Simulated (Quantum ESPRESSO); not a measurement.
# LiHg (Pm-3m) in Quantum ESPRESSO: notebook

One crystal, LiHg, is run at these levels: LDA; tasks: single point, equation of state.

All numbers are computed with Quantum ESPRESSO 7.5; they aren't measurements. Logs are shortened: lines on timing, memory, paths and dates and some standing lists are left out, and cuts for length are marked.

## Step 1: Starting point

Symmetry: Pm-3m, No. 221, cubic system. The conventional cell has a = 3.287 Å, b = 3.287 Å, c = 3.287 Å, α = 90.00°, β = 90.00°, γ = 90.00°. Hg (site symmetry m-3m) is surrounded by 8 Li at 2.85 Å. Around Li (site symmetry m-3m) lie 8 Hg at 2.85 Å.

## Step 2: Single point, LDA, spin-orbit coupling, no magnetisation, 16.69 Å³/atom

The input, pw.in:

```
&CONTROL
  calculation = 'scf'
  prefix = 'pwscf'
  outdir = './tmp'
  pseudo_dir = './pseudo'
  tprnfor = .true.
  tstress = .true.
  disk_io = 'nowf'
/
&SYSTEM
  ibrav = 0
  nat = 2
  ntyp = 2
  ecutwfc = 74
  nbnd = 36
  input_dft = 'pz'
  occupations = 'smearing'
  smearing = 'fd'
  degauss = 0.00367493
  noncolin = .true.
  lspinorb = .true.
/
&ELECTRONS
  conv_thr = 4d-10
  electron_maxstep = 120
  mixing_beta = 0.5
/
ATOMIC_SPECIES
Hg   200.5920 Hg.upf
Li     6.9400 Li.upf
CELL_PARAMETERS angstrom
   3.2198995393    0.0000000000    0.0000000000
   0.0000000000    3.2198995393    0.0000000000
   0.0000000000    0.0000000000    3.2198995393
ATOMIC_POSITIONS crystal
Hg     0.5000000000    0.5000000000    0.5000000000
Li     0.0000000000    0.0000000000    0.0000000000
K_POINTS automatic
8 8 8 0 0 0
```

Potentials or basis: PseudoDojo 0.4 FR PBE standard.

On the command line:

```bash
> OMP_NUM_THREADS=1 pw.x -in pw.in > pw.out
```

pw.out:

```text
This program is part of the open-source Quantum ESPRESSO suite
     for quantum simulation of materials; please cite
         "P. Giannozzi et al., J. Phys.:Condens. Matter 21 395502 (2009);
         "P. Giannozzi et al., J. Phys.:Condens. Matter 29 465901 (2017);
         "P. Giannozzi et al., J. Chem. Phys. 152 154105 (2020);
     in publications or presentations arising from this work. More details at

     IMPORTANT: XC functional enforced from input :
     Exchange-correlation= PZ
                           (   1   1   0   0   0   0   0)
     Any further DFT definition will be discarded
     Please, verify this is what you really want

     Message from routine setup:
     using ibrav=0 with symmetry is DISCOURAGED, use correct ibrav instead

     G-vector sticks info
     --------------------
     sticks:   dense  smooth     PW     G-vecs:    dense   smooth      PW
     Sum         877     877    261                19381    19381    3239

     Using Slab Decomposition

     bravais-lattice index     =            0
     lattice parameter (alat)  =       6.0847  a.u.
     unit-cell volume          =     225.2805 (a.u.)^3
     number of atoms/cell      =            2
     number of atomic types    =            2
     number of electrons       =        23.00
     number of Kohn-Sham states=           36
     kinetic-energy cutoff     =      74.0000  Ry
     charge density cutoff     =     296.0000  Ry
     scf convergence threshold =      4.0E-10
     mixing beta               =       0.5000
     number of iterations used =            8  plain     mixing
     Exchange-correlation= PZ
                           (   1   1   0   0   0   0   0)
     Non magnetic calculation with spin-orbit

     celldm(1)=   6.084728  celldm(2)=   0.000000  celldm(3)=   0.000000
     celldm(4)=   0.000000  celldm(5)=   0.000000  celldm(6)=   0.000000

     crystal axes: (cart. coord. in units of alat)
               a(1) = (   1.000000   0.000000   0.000000 )
               a(2) = (   0.000000   1.000000   0.000000 )
               a(3) = (   0.000000   0.000000   1.000000 )

     reciprocal axes: (cart. coord. in units 2 pi/alat)
               b(1) = (  1.000000  0.000000  0.000000 )
               b(2) = (  0.000000  1.000000  0.000000 )
               b(3) = (  0.000000  0.000000  1.000000 )

     PseudoPot. # 1 for Hg read from file:
     Hg.upf
     Pseudo is Norm-conserving + core correction, Zval = 20.0
     Generated using ONCVPSP code by D. R. Hamann
     Using radial grid of 1246 points, 12 beta functions with:
                l(1) =   0
                l(2) =   0
                l(3) =   1
                l(4) =   1
                l(5) =   1
                l(6) =   1
                l(7) =   2
                l(8) =   2
                l(9) =   2
               l(10) =   2
               l(11) =   3
               l(12) =   3

     PseudoPot. # 2 for Li read from file:
     Li.upf
     Pseudo is Norm-conserving, Zval =  3.0
     Generated using ONCVPSP code by D. R. Hamann
     Using radial grid of 1944 points,  6 beta functions with:
                l(1) =   0
                l(2) =   0
                l(3) =   1
                l(4) =   1
                l(5) =   1
                l(6) =   1

     atomic species   valence    mass     pseudopotential
     Hg               20.00   200.59200     Hg( 1.00)
     Li                3.00     6.94000     Li( 1.00)

     48 Sym. Ops., with inversion, found

   Cartesian axes

     site n.     atom                  positions (alat units)
         1        Hg     tau(   1) = (   0.5000000   0.5000000   0.5000000  )
         2        Li     tau(   2) = (   0.0000000   0.0000000   0.0000000  )

     number of k points=    35  Fermi-Dirac smearing, width (Ry)=  0.0037
                       cart. coord. in units 2pi/alat
        k(    1) = (   0.0000000   0.0000000   0.0000000), wk =   0.0019531
        k(    2) = (   0.0000000   0.0000000   0.1250000), wk =   0.0117188
        k(    3) = (   0.0000000   0.0000000   0.2500000), wk =   0.0117188
        k(    4) = (   0.0000000   0.0000000   0.3750000), wk =   0.0117188
        k(    5) = (   0.0000000   0.0000000  -0.5000000), wk =   0.0058594
        k(    6) = (   0.0000000   0.1250000   0.1250000), wk =   0.0234375
[... 27 lines left out ...]
        k(   34) = (   0.3750000  -0.5000000  -0.5000000), wk =   0.0117188
        k(   35) = (  -0.5000000  -0.5000000  -0.5000000), wk =   0.0019531

     Dense  grid:    19381 G-vectors     FFT dimensions: (  36,  36,  36)

     Initial potential from superposition of free atoms

     starting charge      22.9954, renormalised to      23.0000
     Starting wfcs are   24 randomized atomic wfcs +   12 random wfcs

     Self-consistent Calculation

     iteration #  1     ecut=    74.00 Ry     beta= 0.50
     Davidson diagonalization with overlap
     ethr =  1.00E-02,  avg # of iterations =  5.0

     Threshold (ethr) on eigenvalues was too large:
     Diagonalizing with lowered threshold

     Davidson diagonalization with overlap
     ethr =  4.87E-04,  avg # of iterations =  1.8

     total energy              =    -347.48827546 Ry
     estimated scf accuracy    <       0.11523087 Ry

     iteration #  2     ecut=    74.00 Ry     beta= 0.50
     Davidson diagonalization with overlap
     ethr =  5.01E-04,  avg # of iterations =  2.0
[... 43 lines left out ...]
     total energy              =    -347.52584207 Ry
     estimated scf accuracy    <          2.2E-09 Ry

     iteration #  9     ecut=    74.00 Ry     beta= 0.50
     Davidson diagonalization with overlap
     ethr =  9.41E-12,  avg # of iterations =  2.0

     End of self-consistent calculation

          k = 0.0000 0.0000 0.0000 (  2469 PWs)   bands (ev):

  -103.2662-103.2662 -65.2419 -65.2419 -46.9767 -46.9767 -46.9767 -46.9767
   -33.3721 -33.3721   3.1887   3.1887   3.1887   3.1887   3.2398   3.2398
     5.1783   5.1783   5.1783   5.1783   5.8448   5.8448  16.2069  16.2069
    17.3923  17.3923  17.3923  17.3923  22.6447  22.6447  22.6447  22.6447
    24.0113  24.0113  29.3813  29.3813

          k = 0.0000 0.0000 0.1250 (  2445 PWs)   bands (ev):
[... 97 lines left out ...]
  -103.2655-103.2655 -65.2457 -65.2457 -47.0006 -47.0006 -46.9821 -46.9821
   -33.3638 -33.3638   3.2976   3.2976   3.3418   3.3418   4.9679   4.9679
     5.1242   5.1242   5.7766   5.7766   8.5959   8.5959  10.3322  10.3322
    12.8516  12.8516  17.9969  17.9969  22.2126  22.2126  23.5817  23.5817
    24.5953  24.5953  24.9865  24.9865

          k = 0.0000-0.5000-0.5000 (  2408 PWs)   bands (ev):

  -103.2654-103.2654 -65.2460 -65.2460 -47.0023 -47.0023 -46.9826 -46.9826
   -33.3632 -33.3632   3.2948   3.2948   3.3062   3.3062   4.9794   4.9794
     5.1057   5.1057   5.9810   5.9810  10.1646  10.1646  10.1704  10.1704
    10.9330  10.9330  17.6935  17.6935  22.2000  22.2000  23.6096  23.6096
    24.4405  24.4405  25.8628  25.8628

          k = 0.1250 0.1250 0.1250 (  2424 PWs)   bands (ev):

  -103.2660-103.2660 -65.2428 -65.2428 -46.9803 -46.9803 -46.9802 -46.9802
   -33.3699 -33.3699   3.2813   3.2813   3.3083   3.3083   3.8898   3.8898
     5.0990   5.0990   5.1705   5.1705   5.6746   5.6746  15.4499  15.4499
    16.2279  16.2279  17.0033  17.0033  24.3066  24.3066  24.3849  24.3849
    24.4400  24.4400  26.4693  26.4693
[... 59 lines left out ...]
  -103.2654-103.2654 -65.2460 -65.2460 -47.0003 -47.0003 -46.9846 -46.9846
   -33.3632 -33.3632   3.3255   3.3255   3.3573   3.3573   4.9797   4.9797
     5.0354   5.0354   5.7570   5.7570   8.8007   8.8007  10.6833  10.6833
    13.1606  13.1606  17.9355  17.9355  21.3345  21.3345  21.7374  21.7374
    23.4542  23.4542  24.9910  24.9910

          k = 0.1250-0.5000-0.5000 (  2424 PWs)   bands (ev):

  -103.2654-103.2654 -65.2463 -65.2463 -47.0020 -47.0020 -46.9852 -46.9852
   -33.3626 -33.3626   3.2837   3.2837   3.3537   3.3537   4.9892   4.9892
     5.0044   5.0044   5.9538   5.9538  10.3013  10.3013  10.5453  10.5453
    11.3373  11.3373  17.6394  17.6394  21.8614  21.8614  22.2007  22.2007
    23.1356  23.1356  23.7250  23.7250

          k = 0.2500 0.2500 0.2500 (  2425 PWs)   bands (ev):

  -103.2656-103.2656 -65.2449 -65.2449 -46.9886 -46.9886 -46.9885 -46.9885
   -33.3652 -33.3652   3.3918   3.3918   3.4566   3.4566   5.0160   5.0160
     5.1268   5.1268   5.2807   5.2807   6.1388   6.1388  14.2402  14.2402
    14.8308  14.8308  16.3160  16.3160  21.8967  21.8967  22.4318  22.4318
    22.5599  22.5599  27.6990  27.6990
[... 27 lines left out ...]
  -103.2653-103.2653 -65.2467 -65.2467 -46.9996 -46.9996 -46.9908 -46.9908
   -33.3617 -33.3617   3.2948   3.2948   3.3683   3.3683   4.7869   4.7869
     5.2343   5.2343   5.7456   5.7456   9.4087   9.4087  11.5746  11.5746
    14.0357  14.0357  17.7698  17.7698  18.2772  18.2772  20.4818  20.4818
    21.8781  21.8781  22.5801  22.5801

          k = 0.2500-0.5000-0.5000 (  2408 PWs)   bands (ev):

  -103.2653-103.2653 -65.2470 -65.2470 -47.0012 -47.0012 -46.9913 -46.9913
   -33.3611 -33.3611   3.2498   3.2498   3.3507   3.3507   4.7328   4.7328
     5.2537   5.2537   5.9211   5.9211  10.7640  10.7640  11.5350  11.5350
    12.3948  12.3948  17.5061  17.5061  19.4391  19.4391  20.6928  20.6928
    20.8623  20.8623  21.2060  21.2060

          k = 0.3750 0.3750 0.3750 (  2398 PWs)   bands (ev):

  -103.2652-103.2652 -65.2471 -65.2471 -46.9968 -46.9968 -46.9967 -46.9967
   -33.3608 -33.3608   3.2833   3.2833   3.3104   3.3104   4.6571   4.6571
     5.5585   5.5585   5.6631   5.6631   9.4574   9.4574  13.6277  13.6277
    14.4565  14.4565  15.4924  15.4924  18.6818  18.6818  18.9470  18.9470
    20.5847  20.5847  21.8467  21.8467

          k = 0.3750 0.3750-0.5000 (  2406 PWs)   bands (ev):

  -103.2652-103.2652 -65.2474 -65.2474 -46.9993 -46.9993 -46.9964 -46.9964
   -33.3602 -33.3602   3.2442   3.2442   3.2778   3.2778   4.5891   4.5891
     5.6082   5.6082   5.7917   5.7917  10.5027  10.5027  12.6185  12.6185
    15.0331  15.0331  15.6928  15.6928  17.5549  17.5549  19.0690  19.0690
    20.0643  20.0643  20.9790  20.9790

          k = 0.3750-0.5000-0.5000 (  2416 PWs)   bands (ev):

  -103.2651-103.2651 -65.2477 -65.2477 -47.0004 -47.0004 -46.9975 -46.9975
   -33.3596 -33.3596   3.2036   3.2036   3.2406   3.2406   4.5175   4.5175
     5.6927   5.6927   5.9097   5.9097  11.7300  11.7300  12.8014  12.8014
    13.8032  13.8032  16.4880  16.4880  17.3620  17.3620  18.3513  18.3513
    18.6924  18.6924  20.6924  20.6924

          k =-0.5000-0.5000-0.5000 (  2440 PWs)   bands (ev):

  -103.2651-103.2651 -65.2480 -65.2480 -47.0001 -47.0001 -47.0001 -47.0001
   -33.3589 -33.3589   3.1804   3.1804   3.1804   3.1804   4.4402   4.4402
     5.9079   5.9079   5.9079   5.9079  13.0255  13.0255  13.2574  13.2574
    14.7902  14.7902  14.7902  14.7902  17.2052  17.2052  17.2052  17.2052
    17.5483  17.5483  20.5077  20.5077

     the Fermi energy is    11.6048 ev

!    total energy              =    -347.52584207 Ry
     estimated scf accuracy    <          6.9E-11 Ry
     smearing contrib. (-TS)   =      -0.00091084 Ry
     internal energy E=F+TS    =    -347.52493123 Ry

     The total energy is F=E-TS. E is the sum of the following terms:
     one-electron contribution =    -172.21213052 Ry
     hartree contribution      =      89.24932751 Ry
     xc contribution           =     -58.03080453 Ry
     ewald contribution        =    -206.53132368 Ry

     convergence has been achieved in   9 iterations

     Forces acting on atoms (cartesian axes, Ry/au):

     atom    1 type  1   force =     0.00000000    0.00000000    0.00000000
     atom    2 type  2   force =     0.00000000    0.00000000    0.00000000

     Total force =     0.000000     Total SCF correction =     0.000000

     Computing stress (Cartesian axis) and pressure

          total   stress  (Ry/bohr**3)                   (kbar)     P=      -15.40
  -0.00010467   0.00000000   0.00000000          -15.40        0.00        0.00
   0.00000000  -0.00010467   0.00000000            0.00      -15.40        0.00
   0.00000000   0.00000000  -0.00010467            0.00        0.00      -15.40

=------------------------------------------------------------------------------=
   JOB DONE.
=------------------------------------------------------------------------------=
```

It took 99 s on 1 thread of Arm Neoverse V1, shared host; peak memory 0.18 GiB.

Results:

| Property | Result |
| --- | --- |
| Free energy | -4728.3300 eV |
| Pressure | -1.5 GPa |
| Band gap on the k mesh | none (metal or under the smearing width) |

Caveat: the potentials were made for another functional, which shifts forces and pressure.

## Step 3: Single point, LDA, spin-orbit coupling, no magnetisation, 17.05 Å³/atom

Changes to pw.in since step 2:

```diff
@@ -31,5 +31,5 @@
 CELL_PARAMETERS angstrom
-   3.2198995393    0.0000000000    0.0000000000
-   0.0000000000    3.2198995393    0.0000000000
-   0.0000000000    0.0000000000    3.2198995393
+   3.2425756353    0.0000000000    0.0000000000
+   0.0000000000    3.2425756353    0.0000000000
+   0.0000000000    0.0000000000    3.2425756353
 ATOMIC_POSITIONS crystal
```

Potentials or basis: PseudoDojo 0.4 FR PBE standard.

On the command line:

```bash
> OMP_NUM_THREADS=1 pw.x -in pw.in > pw.out
```

Run time: 1.7 min. Hardware: 1 thread of Arm Neoverse V1, shared host; peak memory 0.18 GiB.

Results (log left out):

* Free energy: -4728.3215 eV
* Pressure: -2.3 GPa
* Band gap on the k mesh: none (metal or under the smearing width)

Caveat: the potentials were made for another functional, which shifts forces and pressure.

## Step 4: Single point, LDA, spin-orbit coupling, no magnetisation, 17.40 Å³/atom

Changes to pw.in since step 3:

```diff
@@ -31,5 +31,5 @@
 CELL_PARAMETERS angstrom
-   3.2425756353    0.0000000000    0.0000000000
-   0.0000000000    3.2425756353    0.0000000000
-   0.0000000000    0.0000000000    3.2425756353
+   3.2649389326    0.0000000000    0.0000000000
+   0.0000000000    3.2649389326    0.0000000000
+   0.0000000000    0.0000000000    3.2649389326
 ATOMIC_POSITIONS crystal
```

On the command line:

```bash
> OMP_NUM_THREADS=1 pw.x -in pw.in > pw.out
```

Wall time 1.8 min (1 thread of Arm Neoverse V1, shared host); peak memory 0.18 GiB.

The run converged. Its results:

| Quantity | Value |
| --- | --- |
| Free energy | -4728.3101 eV |
| Pressure | -3.0 GPa |
| Band gap on the k mesh | none (metal or under the smearing width) |

Caveat: the potentials were made for another functional, which shifts forces and pressure.

## Step 5: Single point, LDA, spin-orbit coupling, no magnetisation, 17.76 Å³/atom

Changes to pw.in since step 4:

```diff
@@ -31,5 +31,5 @@
 CELL_PARAMETERS angstrom
-   3.2649389326    0.0000000000    0.0000000000
-   0.0000000000    3.2649389326    0.0000000000
-   0.0000000000    0.0000000000    3.2649389326
+   3.2870000000    0.0000000000    0.0000000000
+   0.0000000000    3.2870000000    0.0000000000
+   0.0000000000    0.0000000000    3.2870000000
 ATOMIC_POSITIONS crystal
```

On the command line:

```bash
> OMP_NUM_THREADS=1 pw.x -in pw.in > pw.out
```

Wall time 1.7 min (1 thread of Arm Neoverse V1, shared host); peak memory 0.18 GiB.

It converged, with:

| Quantity | Value |
| --- | --- |
| Free energy | -4728.2958 eV |
| Pressure | -3.5 GPa |
| Band gap on the k mesh | none (metal or under the smearing width) |

Caveat: the potentials were made for another functional, which shifts forces and pressure.

## Step 6: Single point, LDA, spin-orbit coupling, no magnetisation, 18.11 Å³/atom

Changes to pw.in since step 5:

```diff
@@ -31,5 +31,5 @@
 CELL_PARAMETERS angstrom
-   3.2870000000    0.0000000000    0.0000000000
-   0.0000000000    3.2870000000    0.0000000000
-   0.0000000000    0.0000000000    3.2870000000
+   3.3087688463    0.0000000000    0.0000000000
+   0.0000000000    3.3087688463    0.0000000000
+   0.0000000000    0.0000000000    3.3087688463
 ATOMIC_POSITIONS crystal
```

Potentials or basis: PseudoDojo 0.4 FR PBE standard.

On the command line:

```bash
> OMP_NUM_THREADS=1 pw.x -in pw.in > pw.out
```

Run time: 95 s. Hardware: 1 thread of Arm Neoverse V1, shared host; peak memory 0.19 GiB.

The run converged. Its results:

* Free energy: -4728.2791 eV
* Pressure: -4.0 GPa
* Band gap on the k mesh: none (metal or under the smearing width)

Caveat: the potentials were made for another functional, which shifts forces and pressure.

## Step 7: Single point, LDA, spin-orbit coupling, no magnetisation, 18.47 Å³/atom

Changes to pw.in since step 6:

```diff
@@ -31,5 +31,5 @@
 CELL_PARAMETERS angstrom
-   3.3087688463    0.0000000000    0.0000000000
-   0.0000000000    3.3087688463    0.0000000000
-   0.0000000000    0.0000000000    3.3087688463
+   3.3302549604    0.0000000000    0.0000000000
+   0.0000000000    3.3302549604    0.0000000000
+   0.0000000000    0.0000000000    3.3302549604
 ATOMIC_POSITIONS crystal
```

On the command line:

```bash
> OMP_NUM_THREADS=1 pw.x -in pw.in > pw.out
```

Run time: 97 s. Hardware: 1 thread of Arm Neoverse V1, shared host; peak memory 0.18 GiB.

The run converged. Its results:

* Free energy: -4728.2603 eV
* Pressure: -4.5 GPa
* Band gap on the k mesh: none (metal or under the smearing width)

Caveat: the potentials were made for another functional, which shifts forces and pressure.

## Step 8: Single point, LDA, spin-orbit coupling, no magnetisation, 18.82 Å³/atom

Changes to pw.in since step 7:

```diff
@@ -31,5 +31,5 @@
 CELL_PARAMETERS angstrom
-   3.3302549604    0.0000000000    0.0000000000
-   0.0000000000    3.3302549604    0.0000000000
-   0.0000000000    0.0000000000    3.3302549604
+   3.3514673473    0.0000000000    0.0000000000
+   0.0000000000    3.3514673473    0.0000000000
+   0.0000000000    0.0000000000    3.3514673473
 ATOMIC_POSITIONS crystal
```

On the command line:

```bash
> OMP_NUM_THREADS=1 pw.x -in pw.in > pw.out
```

Wall time 97 s (1 thread of Arm Neoverse V1, shared host); peak memory 0.19 GiB.

Results (log left out):

| Property | Result |
| --- | --- |
| Free energy | -4728.2394 eV |
| Pressure | -5.0 GPa |
| Band gap on the k mesh | none (metal or under the smearing width) |

Caveat: the potentials were made for another functional, which shifts forces and pressure.

## Step 9: Equation of state, LDA, spin-orbit coupling, no magnetisation

Potentials or basis: PseudoDojo 0.4 FR PBE standard.

This step only gathers the single runs of the series.

Results:

| Property | Result |
| --- | --- |
| Equilibrium volume | 16.05 Å³/atom (rough: see the caveat) |
| Bulk modulus | 42 GPa (rough) |

Energy against volume, from the lowest point:
```csv
volume (Å³/atom),energy (meV/atom)
16.692,0.00
17.047,4.22
17.402,9.94
17.757,17.09
18.112,25.44
18.467,34.84
18.822,45.30
```

Caveat: the potentials were made for another functional, which shifts forces and pressure; the minimum lies near or beyond the end of the volumes run.
